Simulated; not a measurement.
Runs of the program on SrCu2As2. Symmetry: I4/mmm, No. 139, tetragonal system. Conventional cell: a = 4.186 Å, b = 4.186 Å, c = 10.822 Å, α = 90.00°, β = 90.00°, γ = 90.00°. Sr (site symmetry 4/mmm) is surrounded by 8 As at 3.28 Å and 8 Cu at 3.42 Å. As (site symmetry 4mm) has 4 Cu at 2.46 Å and 1 As at 2.81 Å as nearest neighbours. Cu (site symmetry -4m2) has 4 As at 2.46 Å as nearest neighbours. The cell is a database's computed one.

```csv
level,cell,target pressure (GPa),gap on the mesh (eV),pressure (GPa),relaxed volume (Å³/atom)
LDA,relaxed,-,none,0.0,(a)
PBEsol,relaxed to 20 GPa,20,none,20.0,-
PBE,relaxed,-,none,0.0,19.48
PBEsol,relaxed to 30 GPa,30,none,30.0,-
```

Alike in all rows: task relaxation of cell and atoms; potentials or basis built-in PAW; no spin polarisation; k mesh 7 × 7 × 7; cutoff (eV) 420; smearing fermi-dirac 0.05 eV.

**Question.** Estimate the missing entries.

**Answer.** (a) 17.85.

Caveats: the plane-wave basis is chosen anew once the cell has moved, so the energies of steps on either side of that aren't comparable; the PAW data sets come from PBE, with cores solved anew for the run's functional, which leaves a small shift of forces and pressure (some runs); the volume moved by over 15 % (some runs).

A k mesh can miss the band edges, and the runs leave out spin-orbit coupling on As, Sr.

A gap of «none» marks a metal or a gap under the smearing width.

Wall time of the runs with 5 atoms in the input: PBE cell relaxation, 42 s; LDA cell relaxation, 48 s; PBEsol cell relaxation (2 runs), 56 to 63 s each. They ran on 2 threads of Arm Neoverse V1. Launch command: `dft run input.yaml --threads 2 --pin off --max-ram 5632MiB --backend cpu --events-out ev --progress --plain --runs-dir out`. Each time covers all that its run computed. The hosts were shared, and the program was a development build.
